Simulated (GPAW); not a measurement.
TiPd: single point with PBE

TiPd:

```xyz
2
Lattice="3.1800 0.0000 0.0000 0.0000 3.1800 0.0000 0.0000 0.0000 3.1800" Properties=species:S:1:pos:R:3 pbc="T T T"
Pd    0.0000    0.0000    0.0000
Ti    1.5900    1.5900    1.5900
```

- Program: GPAW 26.7.0
- Task: single point
- Functional: PBE
- Potentials or basis: GPAW PAW data sets (gpaw-data 1.2.1)
- Cutoff: 600 eV
- Basis: pw
- k mesh: 8 × 8 × 8
- Occupations: fermi-dirac, width 0.05 eV
- Spin: no spin polarisation
- Maxiter: 150

```json
{"Pressure": "-0.6 GPa", "Band gap on the k mesh": "none (metal or under the smearing width)"}
```

Levels at points of the mesh, in eV from the Fermi level:
```
           k point  band 11  band 12  band 13  band 14  band 15  band 16  band 17  band 18
(0.00, 0.00, 0.00)    -2.96    -2.96    -2.96     0.47     0.47     2.13     2.13     2.13
(0.50, 0.00, 0.00)    -3.26    -3.26    -2.57    -0.81    -0.53     0.39     0.39     1.53
(0.50, 0.50, 0.00)    -3.88    -1.91    -0.69     0.50     0.50     0.90     2.16     2.16
(0.50, 0.50, 0.50)    -1.86    -1.86    -1.63    -1.63    -1.63     2.33     2.33     6.85
```

Run time: 24 s on 1 thread of Arm Neoverse V1, on a shared host, peak memory 0.16 GiB.
